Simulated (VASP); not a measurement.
# YHg under changes of volume

One of the cells (25.416 Å³/atom); the others are scaled copies at fixed shape and fractional positions:

```
Hg Y
1.0
     3.70437    0.00000    0.00000
     0.00000    3.70437    0.00000
     0.00000    0.00000    3.70437
Hg Y
1 1
Direct
  0.00000 0.00000 0.00000
  0.50000 0.50000 0.50000
```

| Quantity | Value |
| --- | --- |
| Program | VASP 6.6.1 |
| Functional | PBE |
| Potentials or basis | VASP PAW PBE potentials, release 64 (Hg, Y_sv) |
| Cutoff | 520 eV |
| k mesh | 7 × 7 × 7 |
| Occupations | fermi-dirac, width 0.05 eV |
| Spin | no spin polarisation |

| volume (Å³/atom) | energy over the lowest point (meV/atom) | pressure (GPa) |
| --- | --- | --- |
| 23.423 | 57.41 | 8.2 |
| 23.921 | 35.00 | 6.2 |
| 24.420 | 18.64 | 4.3 |
| 25.416 | ? | ? |
| 25.915 | 0.00 | -0.1 |
| 26.413 | 2.28 | -1.3 |

**Question.** What does the run at 25.416 Å³/atom give?

**Answer.** Energy over the lowest point 1.67 meV/atom; pressure 1.2 GPa.

Worked out: A Birch-Murnaghan fit of order 3 (a polynomial in V^(-2/3)) to the other rows has its minimum at 25.87 Å³/atom with B0 = V·E''(V) = 66 GPa and B' = 4.5. It gives 1.67 meV/atom at 25.416 Å³/atom, against the run's 1.67, and -dE/dV = 1.2 GPa, against 1.2.

Energies are extrapolated to zero smearing.

Run times: 6 timed runs behind this (PBE equation of state; inputs of 2 atoms) took 12 to 13 s of wall time each (median 13 s), on one MPI rank of Intel Xeon Platinum 8559C (Emerald Rapids). Launch command: `mpirun -np 1 vasp_std > vasp.out`. The hosts were shared, so the times are rough.
